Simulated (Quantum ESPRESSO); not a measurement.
## P2Ru under changes of volume

One of the cells (14.424 Å³/atom); the others are scaled copies at fixed shape and fractional positions:

```xyz
6
Lattice="5.1169 0.0000 0.0000 0.0000 5.8915 0.0000 0.0000 0.0000 2.8709" Properties=species:S:1:pos:R:3 pbc="T T T"
Ru    2.5585    2.9457    1.4354
Ru    0.0000    0.0000    0.0000
P     1.7310    5.1415    1.4354
P     3.3859    0.7500    1.4354
P     4.2895    3.6957    0.0000
P     0.8274    2.1958    0.0000
```

* Program: Quantum ESPRESSO 7.5
* Functional: LDA
* Potentials or basis: GBRV 1.5 LDA
* Cutoff: 612 eV
* Density cutoff: 4898 eV
* k mesh: 5 × 5 × 9
* Occupations: fermi-dirac, width 0.05 eV
* Spin: no spin polarisation

```csv
volume (Å³/atom),energy over the lowest point (meV/atom),pressure (GPa),gap on the mesh (eV)
13.559,?,?,?
13.847,2.57,3.8,0.63
14.136,0.00,-1.0,0.64
14.424,5.49,-5.2,0.64
14.713,18.15,-8.9,0.63
15.001,37.20,-12.3,0.61
15.290,61.94,-15.3,0.60
```

Q: What does the run at 13.559 Å³/atom give?

A: Energy over the lowest point 14.14 meV/atom; pressure 9.1 GPa; gap on the mesh 0.63 eV.

Worked out: A Birch-Murnaghan fit of order 3 (a polynomial in V^(-2/3)) to the other rows has its minimum at 14.08 Å³/atom with B0 = V·E''(V) = 223 GPa and B' = 4.7 at fixed shape and positions, which overstates the stiffness. It gives 14.19 meV/atom at 13.559 Å³/atom, against the run's 14.14, and -dE/dV = 9.2 GPa, against 9.1. 

Energies are extrapolated to zero smearing.

Caveats: an odd mesh through Γ misses points on the zone boundary, where band edges often lie. Spin-orbit coupling on Ru is left out.

Run times: 7 timed runs behind this (LDA single point; inputs of 6 atoms) took 57 to 64 s of wall time each (median 59 s), on 2 MPI ranks of Arm Neoverse V2. Launch command: `OMP_NUM_THREADS=1 mpirun -n 2 pw.x -nk 2 -in pw.in > pw.out`. The hosts were shared, so the times are rough.
